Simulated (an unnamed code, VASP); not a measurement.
# BP in two plane-wave programs

Aim: how closely do two programs agree when they are given the same cell, functional and k mesh?

Program: the unnamed code. Level of theory: plane waves, with VASP 6.6.1 beside it; relaxation of cell and atoms at PBE and single point at PBE. Results are calculated unless marked as measured.

## 1. The starting structure

The structure is cubic, space group F-43m (No. 216). The conventional cell has a = 4.538 Å, b = 4.538 Å, c = 4.538 Å, α = 90.00°, β = 90.00°, γ = 90.00°. Nearest to P lie 4 B at 1.97 Å. Nearest to B lie 4 P at 1.97 Å. Farther neighbours are not listed.

## 2. The unnamed code: relaxation of cell and atoms, PBE

The unnamed code runs on its default PAW (the set named soft_2) files.

The relaxed volume is the usual yardstick between codes: its relative difference is about their pressure difference at one cell divided by the bulk modulus.

input.yaml

```yaml
crystal:
  lattice:
    - [0.0, 2.269, 2.269]
    - [2.269, 0.0, 2.269]
    - [2.269, 2.269, 0.0]
  atoms:
    - { symbol: P, position: [0.75, 0.75, 0.75] }
    - { symbol: B, position: [0.0, 0.0, 0.0] }
hamiltonian:
  xc: pbe
  pseudopotentials: { kind: paw }
kpoints:
  mp_grid: { grid: [7, 7, 7] }
scf:
  occupations: { method: gaussian, width: 0.1 }
relax:
  f_tol: 0.01
  max_steps: 60
  cell: { stress_tol: 0.05 }
output:
  forces: true
  stress: true
  write_density: true
  write_potential: true
  elf: true
  volumetric_format: npy
```

The run is started by

```sh
dft run input.yaml --threads 4 --pin off --max-ram 9216MiB --backend cpu --events-out ev --progress --plain --runs-dir out
```

Numbers of over 12 decimals in the logs are rounded to 6 here.

Output:

```text
Engine: dft, x86_64-unknown-linux-gnu
Pseudopotentials: kind: paw
Pseudopotential: P, paw, valence charge 5, recommended cutoff 420 eV (normal), P.paw
Pseudopotential: B, paw, valence charge 3, recommended cutoff 420 eV (normal), B.paw
Functional definition: PBE
  parameter kappa = 0.804
  parameter beta = 0.066725
  exchange = pbe_x(kappa = kappa, mu = beta*pi^2/3)
  correlation = pbe_c(beta = beta)
Crystal: 2 atoms, lattice volume = 23.363 Å³
Basis set: ecut = 420 eV, 459 PW (Γ), exchange–correlation on 48×48×48 points (8 copies of the dense FFT grid, shifted against one another)
Bands: 8, of which v1, the nominal top of the filled ones, is band 4 counted from 1 (3 counted from 0)
Symmetry: 24 space group operations
Space group: F-43m (ITA 216), of the structure as read, at distance tolerance 2.9e-5 Å
k-points: 20 of 343 (time reversal used)
Non-local potential: P, projectors of the file, l = 0: 2, l = 1: 2, l = 2: 2
Non-local potential: B, projectors of the file, l = 0: 2, l = 1: 2, l = 2: 1
PAW form: soft (Blöchl's): semilocal exchange-correlation on the pseudo side does not see the compensation charge
PAW one-centre angular grid: P, 110 points (default); XC on 64 Gauss nodes
PAW one-centre angular grid: B, 110 points (default); XC on 64 Gauss nodes
Initial density: superposition of atomic densities (neutral atoms: chi_scale 0, normalization atom), corrected by the library's trained network
Initial wavefunctions: pseudopotential atomic-orbital guess
Functional: x = pbe(κ = 0.804, μ = 0.219515), c = pbe(β = 0.066725)
SCF iter   1: F=—  HF=-912.440637 eV  |F-HF|=—  |Δ(HF+E_count)|=         —  Δρ=1.51e-3  dr2=4.75e-4  ethr=1.77e-3  ⟨swp⟩=6.0  Hψ=1442  notcnv=0
preconditioner: auto → none  [insulator: Δε(μ)=1.240 eV  Ē_g=12.794 eV  σ=0.100 eV  W_gap=1.00  n_scr=0 (ndim 8)  ℏωp=21.7 eV  f_vac=0.000  D(μ)=0.00/eV (n_scr^D=0)  ε∞_Penn≈3.9]
SCF iter   2: F=—  HF=-912.440705 eV  |F-HF|=—  |Δ(HF+E_count)|=   6.80e-5  Δρ=9.06e-4  dr2=1.95e-4  ethr=5.94e-6  ⟨swp⟩=2.2  Hψ=389  notcnv=0
SCF iter   3: F=—  HF=-912.440663 eV  |F-HF|=—  |Δ(HF+E_count)|=   4.25e-5  Δρ=4.32e-4  dr2=2.23e-5  ethr=2.44e-6  ⟨swp⟩=2.0  Hψ=224  notcnv=0
SCF iter   4: F=—  HF=-912.440688 eV  |F-HF|=—  |Δ(HF+E_count)|=   2.53e-5  Δρ=1.70e-4  dr2=8.68e-6  ethr=2.79e-7  ⟨swp⟩=2.0  Hψ=238  notcnv=0
SCF iter   5: F=—  HF=-912.440686 eV  |F-HF|=—  |Δ(HF+E_count)|=   2.20e-6  Δρ=6.65e-5  dr2=1.33e-6  ethr=1.08e-7  ⟨swp⟩=1.7  Hψ=198  notcnv=0
SCF iter   6: F=—  HF=-912.440685 eV  |F-HF|=—  |Δ(HF+E_count)|=   3.57e-7  Δρ=2.25e-5  dr2=1.51e-7  ethr=1.66e-8  ⟨swp⟩=1.9  Hψ=221  notcnv=0
SCF iter   7: F=-912.440685 eV  HF=-912.440685 eV  |F-HF|=3.78e-9  |Δ(HF+E_count)|=   4.57e-8  Δρ=4.14e-6  dr2=5.15e-9  ethr=1.25e-9  ⟨swp⟩=7.8  Hψ=751  notcnv=0
SCF 1 converged in 7 iterations: F = -912.440685 eV  dr2 = 5.15e-9
  greatest PAW one-centre occupation: 0.774 electrons in one spin orbital (limit 2), on the P atom at site 0 (counted from 0), in its partial waves of l = 0
relax step   1: F+E_penalty+E_count = -912.44068536 eV  Δ(F+E_penalty+E_count) = +0.000e0 eV  max|allowed force component| = 3.238e-16 eV/Å  Δτ_max = 0.0000 Å  P = +1.177 GPa  Ω = 23.363 Å³  (7 SCF iters, dr2 threshold 1.00e-7 eV, accepted)
[...]
relax step   2: F+E_penalty+E_count = -912.44109636 eV  Δ(F+E_penalty+E_count) = -4.110e-4 eV  max|allowed force component| = 6.823e-17 eV/Å  Δτ_max = 0.0000 Å  P = +0.521 GPa  Ω = 23.455 Å³  energy of the carried Pulay correction = -7.704e-5 eV  (4 SCF iters, dr2 threshold 2.00e-7 eV, accepted)
[...]
relax step   3: F+E_penalty+E_count = -912.44115616 eV  Δ(F+E_penalty+E_count) = -5.980e-5 eV  max|allowed force component| = 8.789e-17 eV/Å  Δτ_max = 0.0000 Å  P = +0.006 GPa  Ω = 23.529 Å³  energy of the carried Pulay correction = -1.384e-4 eV  (4 SCF iters, dr2 threshold 2.00e-7 eV, accepted)
[...]
relax step   4: F+E_penalty+E_count = -912.44134212 eV  Δ(F+E_penalty+E_count) = -1.860e-4 eV  max|allowed force component| = 1.064e-16 eV/Å  Δτ_max = 0.0000 Å  P = +0.015 GPa  Ω = 23.529 Å³  stress off target by 1.47e-2 GPa  SCF on the basis re-selected at this cell (its energy is not comparable with the rows above)  (4 SCF iters)
basis re-selected at this cell: Δ(F+E_penalty+E_count) = -1.860e-4 eV, ΔP = +0.009 GPa vs the last step (what re-selecting the basis moved, of the pressure what is left beyond the Pulay correction that the steps carried, after the strain that the cell walked since its last selection, with what the two solves' SCF thresholds leave and, on support functions, any second-order correction that the steps lacked; it is no m [...]
SCF converged after 4 iterations
Free energy (F): -912.441342 eV
Harris-Foulkes:  -912.441342 eV  (|F-HF|=4.21e-12)
Internal energy: -912.441342 eV  (E = F + TS)
E sigma→0 (E₀):  -912.441342 eV
Fermi energy:    9.794250 eV
--- Per-component energies (eV) ---
  E_band       = 21.650041
  E_kinetic    = 121.384324
  E_local      = -68.442654  (includes V_loc(G=0)·N_el)
  E_nonlocal   = 44.970711
  E_hartree    = 17.157185
  E_xc         = -94.746443
  E_vxc        = -100.384203  (∫ρ·V_xc dr)
  E_paw        = -647.945597  (= ΣΔE_a)
  E_vpaw       = -10.192507  (= ΣTr[D̂ρ^β])
  E_aug_tail   = 0.000000  (compensation charges beyond the density's cutoff)
  E_ewald      = -284.818868
  E_smearing   = -0.000000  (= −TS)
  E_closure    = 0.000000  (closes the sum)
  Σ components = -912.441342   (vs F -912.441342, Δ=0.00e0)
--- Forces (eV/Å), atoms counted from 1 ---
  atom   1  P      0.00000000     0.00000000     0.00000000
  atom   2  B     -0.00000000     0.00000000     0.00000000
  max |Σ_I F_I| component: 2.06e-16 eV/Å
--- Stress (GPa, compression-positive) ---
        0.014677       0.000000       0.000000
        0.000000       0.014677       0.000000
        0.000000       0.000000       0.014677
  P = ⅓ Tr σ = 0.0147 GPa (0.147 kbar)
--- Band table (eV; the first three rows and the last of 20) ---
  k-point 0: bands = ["-6.2243", "9.1703", "9.1703", "9.1703", "12.5629", "12.5629", "12.5629", "16.4345"]
  k-point 1: bands = ["-5.8601", "6.9125", "8.6456", "8.6456", "13.1276", "13.2839", "13.2839", "17.4458"]
  k-point 2: bands = ["-4.8027", "3.5193", "7.8953", "7.8953", "13.0887", "13.9971", "13.9971", "19.0064"]
  k-point 19: bands = ["-1.3845", "1.2033", "3.0853", "4.7691", "13.2043", "16.0031", "17.1090", "17.5939"]
--- Relaxed structure (3 steps of the walk, 3 accepted, 1 SCFs on fresh bases) ---
  F+E_penalty+E_count = -912.44134212 eV   max|allowed force component| = 1.064e-16 eV/Å   (the final SCF, on the basis selected at the relaxed cell)
  cell:  # Å, volume = 23.5292 Å³
    - [0, 2.274359, 2.274359]
    - [2.274359, 0, 2.274359]
    - [2.274359, 2.274359, 0]
  atoms:
    - { symbol: P, position: [0.750000, 0.750000, 0.750000] }
    - { symbol: B, position: [0, 0, 0] }
```

Run time: 0.41 s. Hardware: 4 threads of AMD EPYC 9R45, shared host; peak memory 0.34 GiB; 1.1 s of CPU time.

## 3. VASP: relaxation of cell and atoms, PBE

The same cell, functional, mesh and smearing now go to VASP, with its own data sets and cutoff.

Lines of VASP's logs that name or quote its potential files are left out.

INCAR

```
SYSTEM = BP
PREC = Accurate
ENCUT = 420
EDIFF = 1E-06
NELM = 120
ISMEAR = 0
SIGMA = 0.1
LREAL = .FALSE.
ALGO = Normal
GGA = PE
NBANDS = 10
LORBIT = 11
LWAVE = .FALSE.
LCHARG = .FALSE.
KPAR = 3
IBRION = 2
NSW = 40
ISIF = 3
EDIFFG = -0.02
POTIM = 0.4
```

POSCAR

```
BP
1.0
    0.0000000000      2.2690000000      2.2690000000
    2.2690000000      0.0000000000      2.2690000000
    2.2690000000      2.2690000000      0.0000000000
P B
1 1
Direct
    0.7500000000      0.7500000000      0.7500000000
    0.0000000000      0.0000000000      0.0000000000
```

KPOINTS

```
Automatic mesh
0
Gamma
7 7 7
0 0 0
```

PAW data sets: P and B (PBE family, release 64).

The run is started by

```sh
mpirun -np 3 vasp_std
```

Output:

```text
[banner, memory and clock lines left out]
running    3 mpi-ranks, on    1 nodes
 distrk:  each k-point on    1 cores,    3 groups
 distr:  one band on    1 cores,    1 groups

 POSCAR found type information on POSCAR P B
 POSCAR found :  2 types and       2 ions
 LDA part: xc-table for (Slater+PW92), standard interpolation
 POSCAR, INCAR and KPOINTS ok, starting setup
 FFT: planning ... GRIDC
 FFT: planning ... GRID_SOFT
 FFT: planning ... GRID
 WAVECAR not read
 entering main loop
       N       E                     dE             d eps       ncg     rms          rms(c)
DAV:   1     0.515726213638E+01    0.51573E+01   -0.34763E+03   400   0.601E+02
DAV:   2    -0.131835069437E+02   -0.18341E+02   -0.17518E+02   580   0.989E+01
DAV:   3    -0.136319396264E+02   -0.44843E+00   -0.44741E+00   492   0.142E+01
DAV:   4    -0.136337237096E+02   -0.17841E-02   -0.17838E-02   492   0.979E-01
DAV:   5    -0.136337309814E+02   -0.72718E-05   -0.72714E-05   484   0.608E-02    0.721E+00
DAV:   6    -0.130227106686E+02    0.61102E+00   -0.14565E+00   448   0.558E+00    0.390E+00
DAV:   7    -0.129316937615E+02    0.91017E-01   -0.24145E-01   510   0.260E+00    0.132E+00
DAV:   8    -0.129237330339E+02    0.79607E-02   -0.28532E-02   460   0.989E-01    0.206E-01
DAV:   9    -0.129240479872E+02   -0.31495E-03   -0.65747E-04   454   0.185E-01    0.124E-01
DAV:  10    -0.129242501492E+02   -0.20216E-03   -0.28529E-04   480   0.110E-01    0.289E-02
DAV:  11    -0.129242602817E+02   -0.10132E-04   -0.11181E-05   530   0.236E-02    0.323E-02
DAV:  12    -0.129242611949E+02   -0.91323E-06   -0.39459E-06   446   0.106E-02
   1 F= -.12924261E+02 E0= -.12924261E+02  d E =-.129243E+02
 curvature:   0.00 expect dE= 0.000E+00 dE for cont linesearch  0.000E+00
 trial: gam= 0.00000 g(F)=  0.139E-47 g(S)=  0.118E-02 ort = 0.000E+00 (trialstep = 0.100E+01)
 search vector abs. value=  0.118E-02
 bond charge predicted
       N       E                     dE             d eps       ncg     rms          rms(c)
DAV:   1    -0.129252355975E+02   -0.97532E-03   -0.19183E-02   446   0.884E-01    0.168E-01
DAV:   2    -0.129247715373E+02    0.46406E-03   -0.97500E-04   446   0.164E-01    0.920E-02
DAV:   3    -0.129246418540E+02    0.12968E-03   -0.26439E-04   448   0.784E-02    0.252E-02
DAV:   4    -0.129246300002E+02    0.11854E-04   -0.10771E-05   476   0.199E-02    0.200E-02
DAV:   5    -0.129246265759E+02    0.34242E-05   -0.27076E-06   424   0.991E-03    0.100E-02
DAV:   6    -0.129246261966E+02    0.37939E-06   -0.90210E-08   204   0.207E-03
   2 F= -.12924626E+02 E0= -.12924626E+02  d E =-.365002E-03
 trial-energy change:   -0.000365  1 .order   -0.000371   -0.001182    0.000440
 step:   0.7243(harm=  0.7288)  dis= 0.00000  next Energy=   -12.924687 (dE=-0.426E-03)
 bond charge predicted
       N       E                     dE             d eps       ncg     rms          rms(c)
DAV:   1    -0.129247316836E+02   -0.10511E-03   -0.14577E-03   448   0.244E-01    0.474E-02
DAV:   2    -0.129246963454E+02    0.35338E-04   -0.74163E-05   442   0.453E-02    0.261E-02
DAV:   3    -0.129246875692E+02    0.87762E-05   -0.20261E-05   450   0.217E-02    0.691E-03
DAV:   4    -0.129246873995E+02    0.16972E-06   -0.79150E-07   234   0.545E-03
   3 F= -.12924687E+02 E0= -.12924687E+02  d E =-.426205E-03
 curvature:  -0.36 expect dE=-0.199E-07 dE for cont linesearch -0.199E-07
 trial: gam= 0.00000 g(F)=  0.371E-47 g(S)=  0.545E-07 ort =-0.803E-05 (trialstep = 0.945E+00)
 search vector abs. value=  0.546E-07
 reached required accuracy - stopping structural energy minimisation
```

OUTCAR, selected parts (step 3):

```text
ion  position               nearest neighbor table
   1  0.750  0.750  0.750-   2 1.97   2 1.97   2 1.97   2 1.97
   2  0.000  0.000  0.000-   1 1.97   1 1.97   1 1.97   1 1.97

  LATTYP: Found a face centered cubic cell.
 ALAT       =     4.5380000000

 Subroutine GETGRP returns: Found 24 space group operations
 (whereof 24 operations were pure point group operations)

The static configuration has the point symmetry T_d .

 Found     20 irreducible k-points:

   k-points           NKPTS =     20   k-points in BZ     NKDIM =     20   number of bands    NBANDS=     10

   dimension x,y,z NGX =    24 NGY =   24 NGZ =   24
   dimension x,y,z NGXF=    48 NGYF=   48 NGZF=   48

   ENCUT  =  420.0 eV  30.87 Ry    5.56 a.u.   5.36  5.36  5.36*2*pi/ulx,y,z

   NELECT =       8.0000    total number of electrons

 k-points in reciprocal lattice and weights: Automatic mesh
   0.00000000  0.00000000  0.00000000       0.003
   0.14285714  0.00000000  0.00000000       0.023
   0.28571429  0.00000000  0.00000000       0.023
   0.42857143  0.00000000  0.00000000       0.023
   0.14285714  0.14285714  0.00000000       0.017
   0.28571429  0.14285714  0.00000000       0.070
   0.42857143  0.14285714  0.00000000       0.070
  -0.42857143  0.14285714  0.00000000       0.070
  -0.28571429  0.14285714  0.00000000       0.070
[...]
-0.42857143  0.42857143  0.14285714       0.070
  -0.28571429  0.42857143  0.14285714       0.070

 average (electrostatic) potential at core
       1 -81.3424       2 -24.8715

 E-fermi :   7.7741

 k-point     1 :       0.0000    0.0000    0.0000
  band No.  band energies     occupation
      1      -8.0429      2.00000
      2       7.3652      2.00000
      3       7.3652      2.00000
      4       7.3652      2.00000
      5      10.7559      0.00000
      6      10.7559      0.00000
      7      10.7559      0.00000
      8      14.6487      0.00000
      9      18.8372      0.00000
    ...

 k-point     2 :       0.1429    0.0000    0.0000
  band No.  band energies     occupation
      1      -7.6782      2.00000
      2       5.1032      2.00000
      3       6.8391      2.00000
      4       6.8391      2.00000
      5      11.3279      0.00000
      6      11.4804      0.00000
      7      11.4804      0.00000
      8      15.6575      0.00000
      9      18.4362      0.00000
    ...

 k-point     3 :       0.2857    0.0000    0.0000
  band No.  band energies     occupation
      1      -6.6193      2.00000
      2       1.7072      2.00000
      3       6.0878      2.00000
      4       6.0878      2.00000
      5      11.2934      0.00000
      6      12.1971      0.00000
      7      12.1971      0.00000
      8      17.2141      0.00000
      9      18.6050      0.00000
    ...

  Total       -0.0009703     -0.0009703     -0.0009703      0.0000000     -0.0000000      0.0000000
  in kB       -0.0661456     -0.0661456     -0.0661456      0.0000000     -0.0000000      0.0000000
  external PRESSURE =      -0.0661456 kB  Pullay stress =       0.0000000 kB

  energy-cutoff  :      420.00
  volume of cell :       23.50
      direct lattice vectors                 reciprocal lattice vectors
    -0.000000000  2.273531648  2.273531648    -0.219922164  0.219922164  0.219922164
     2.273531648  0.000000000  2.273531648     0.219922164 -0.219922164  0.219922164
     2.273531648  2.273531648 -0.000000000     0.219922164  0.219922164 -0.219922164

 POSITION                                       TOTAL-FORCE (eV/Angst)
 -----------------------------------------------------------------------------------
      3.41030      3.41030      3.41030         0.000000      0.000000      0.000000
      0.00000      0.00000      0.00000        -0.000000     -0.000000     -0.000000
 -----------------------------------------------------------------------------------
    total drift:                               -0.000000     -0.000000     -0.000000

  FREE ENERGIE OF THE ION-ELECTRON SYSTEM (eV)
  ---------------------------------------------------
  free  energy   TOTEN  =       -12.9246873995 eV

  energy  without entropy=      -12.9246873995  energy(sigma->0) =      -12.92468740

 reached required accuracy - stopping structural energy minimisation

 total charge
# of ion       s       p       d       tot
------------------------------------------
    1        0.992   1.574   0.000   2.566
    2        0.666   1.267   0.000   1.933
--------------------------------------------------
tot          1.658   2.841   0.000   4.499

[... 3 further parts left out ...]
```

The run keeps the 24 symmetry operations of its start, so it cannot find a distortion of lower symmetry.

## 4. Differences

Known differences besides the potentials themselves: both relaxations stop at a tolerance, which leaves soft axes loose, and VASP keeps its plane-wave basis; VASP leaves aspherical gradient terms in its spheres out (LASPH is not set), the unnamed code keeps them; the unnamed code adds a Pulay correction to the stress that steers its cell, VASP none. Total energies have different zeros and are not compared.

Compared:

```
                                         quantity  unnamed  VASP  difference
                                      volume (Å³)   23.53  23.50     +0.11 %
edge a after relaxation, in the typed setting (Å)   3.216  3.215     +0.03 %
```

The walks stopped with 0.01 GPa left in the unnamed code and -0.01 GPa in VASP; each walk ends within a tolerance, so the volume difference is uncertain by about these residues over the bulk modulus, most in soft cells.

(Part 1 of 2 ends here.)

[Lines on the potential files, build, host, timing and source positions are cut from VASP's logs without a mark.]

[Logs are printed without paths, hosts, clocks, repeated set-up lines and the standing remarks that a program may print on its own settings, such as how far it seeks lower states.]

[Hosts, paths, dates, database ids (printed as entryN), source tags and the programs' standing remarks are cut or masked in the printed files.]
